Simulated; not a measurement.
# BaTiO$_{3}$: stiffness from a series of strains

```xyz
5
Lattice="3.9998 0.0000 0.0000 0.0000 3.9998 0.0000 0.0000 0.0000 4.0180" Properties=species:S:1:pos:R:3 pbc="T T T"
Ba    0.0000    0.0000    0.0000
Ti    1.9999    1.9999    1.9367
O     1.9999    1.9999    0.0643
O     1.9999    0.0000    2.0693
O     0.0000    1.9999    2.0693
```

Atoms are numbered in the order listed.

The cell is COD entry 2100858, as deposited and not checked against the literature; nothing was relaxed.

Spin–orbit coupling is left out, though it moves levels of the heavy atoms by tenths of an eV or more.

Method: DFT, PBE, all-electron LAPW, scalar-relativistic.

Numerical set-up: a Γ-centred 7×7×7 k mesh, Fermi–Dirac smearing of 0.08 eV, basis error target 1 meV/atom, no spin polarisation.

The strain is applied along the Cartesian axes of the cell as listed (the other components stay zero). Fractional coordinates are held (clamped ions).

σ is the change of stress from the unstrained cell, whose pressure is 2.66 GPa (positive in compression); in σ tension is positive, so slopes are stress–strain coefficients at that pressure.

Only quantities that a quadratic follows smoothly over the whole series are listed; rougher ones are left out.

```
    εzz  σzz (GPa)  σxx (GPa)
-0.0300     -10.84      -3.53
-0.0200      -6.87      -2.29
-0.0100      -3.26      -1.12
 0.0000       0.00       0.00
 0.0100       2.95       1.06
 0.0300       8.02       3.02
```

Question: Fit the series and read off the stiffness at zero strain.

Answer: Least-squares fits y = p0 + p1 x + p2 x² to the rows give σzz (GPa): p1 = 314, p2 = -1600; σxx (GPa): p1 = 109, p2 = -280. So C33 = 314 GPa and C13 = 109 GPa, for these axes.

Question: One run, at εzz = 0.0200, is withheld. Predict its row.

Answer: The fits give 5.65, 2.07; the run gave 5.62, 2.06.

Time and hardware: 7 timed runs behind this (inputs of 5 atoms) took 71 s to 2.1 min of wall time each (median 78 s), on 2 threads of Arm Neoverse V1 or Arm Neoverse V2. Launch command: `dft run input.yaml --threads 2 --pin off --max-ram 6144MiB --backend cpu --events-out ev --progress --plain --runs-dir out`. The hosts were shared, and the program was a development build.
